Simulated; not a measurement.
**Two inputs for Mg3Si2H4O9**

Cell: an entry of the Crystallography Open Database (COD), ions relaxed with PBE at fixed cell.

Space group P31m (No. 157); a = 5.3260, c = 7.2880 Å, γ = 120.00°.

| site | Wyckoff | site symmetry | x | y | z |
| --- | --- | --- | --- | --- | --- |
| Mg | 3c | ..m | 0.3313 | 0.0000 | 0.4600 |
| Si | 2b | 3.. | 0.3333 | 0.6667 | 0.0755 |
| H6 | 3c | ..m | 0.6504 | 0.0000 | 0.7263 |
| H9 | 1a | 3.m | 0.0000 | 0.0000 | 0.1732 |
| O10 | 2b | 3.. | 0.3333 | 0.6667 | 0.2955 |
| O12 | 3c | ..m | 0.5158 | 0.0000 | 0.9903 |
| O15 | 3c | ..m | 0.6649 | 0.0000 | 0.5938 |
| O18 | 1a | 3.m | 0.0000 | 0.0000 | 0.3056 |

One atom of each set is listed.

Reference run. Computed with an electronic-structure code: DFT, PBE, plane waves and PAW, scalar-relativistic, 420 eV cutoff, Γ-centred 5×5×3 k-points, Fermi–Dirac smearing 0.02 eV.

(1) The input is changed as follows: `kpoints.mp_grid.shift`: not typed → [0.5, 0.5, 0.5]; `scf.algorithm`: not typed → direct_min. What happens to V_zz (10²¹ V/m²) and η?

## Answers

(1) 

```
site  V_zz reference  η reference  V_zz changed  η changed
  Mg            0.67         0.77          0.67       0.77
  Si           -2.07         0.00         -2.07       0.00
  H6            4.23         0.01          4.23       0.01
  H9            4.56         0.00          4.57       0.00
 O10            5.28         0.00          5.28       0.00
 O12            9.23         0.30          9.23       0.30
 O15           12.64         0.00         12.64       0.00
 O18           13.92         0.00         13.92       0.00
```

No V_zz moves by more than 0.01. New warnings: symmetry narrowed by mesh.

On the reference run: The entry's hydrogen positions were far off; the other atoms hardly move on relaxation.

Run times: of two timed runs behind this (inputs of 18 atoms), the shorter needed 82 s of wall time and the longer 85 s, on one thread of Intel Xeon Platinum 8488C (Sapphire Rapids). Launch command: `dft run input.yaml --threads 1 --pin off --max-ram 2560MiB --backend cpu --events-out ev --progress --plain --runs-dir out`. The hosts were shared with other jobs. The program was a development build.
